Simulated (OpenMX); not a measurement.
CuO:

```
Cu O
1.0
     0.00000    2.11656    2.11656
     2.11656    0.00000    2.11656
     2.11656    2.11656    0.00000
Cu O
1 1
Direct
  0.02950 0.02810 0.90803
  0.47050 0.47190 0.59197
```

The cell comes from a database or a generator and needn't be the stable form of this composition.

The cell isn't the ideal one: atom 2 moved 0.45 Å.

Base run:

| Property | Result |
| --- | --- |
| Program | OpenMX 3.8.5 |
| Functional | PBE |
| Potentials or basis | OpenMX 2013 PBE set, Cu6.0H-s2p2d1, O6.0-s2p2, grid cutoff 700 Ry |
| k mesh | 9 × 9 × 9 |
| Occupations | fermi-dirac, width 0.05 eV |
| Spin | no spin polarisation |

Its results: band gap on the k mesh none (metal or under the smearing width); pressure 22.0 GPa; largest force 1.858 eV/Å.

**Question.** The run is repeated on the same cell with these changes: potentials or basis from OpenMX 2013 PBE set, Cu6.0H-s2p2d1, O6.0-s2p2, grid cutoff 700 Ry to OpenMX 2013 PBE set, Cu6.0H-s3p2d2, O6.0-s2p2d1, grid cutoff 500 Ry. What comes out?

**Answer.** Band gap on the k mesh none (metal or under the smearing width); pressure 22.9 GPa; largest force 1.413 eV/Å.

Caveats: the basis of atomic orbitals isn't converged, which shifts pressures, moduli and gaps; an odd number of electrons without spin polarisation forces a metal; a magnetic or distorted state may lie lower; the run has no spin polarisation; semilocal functionals often make such compounds metallic where correlation or magnetic order opens a gap, which also shifts bond lengths; the transition metal has a single d function, too few for pressures, volumes and moments (some runs); so large a pressure means that the cell lies far from this level's equilibrium, or that cutoff or potentials fall short (some runs).

Of two timed runs behind this (PBE single point; inputs of 2 atoms), the shorter took 50 s of wall time and the longer 62 s, on one thread of Arm Neoverse V2. Launch command: `openmx CuO.dat -nt 1 > CuO.std`. The hosts were shared, so the times are rough.
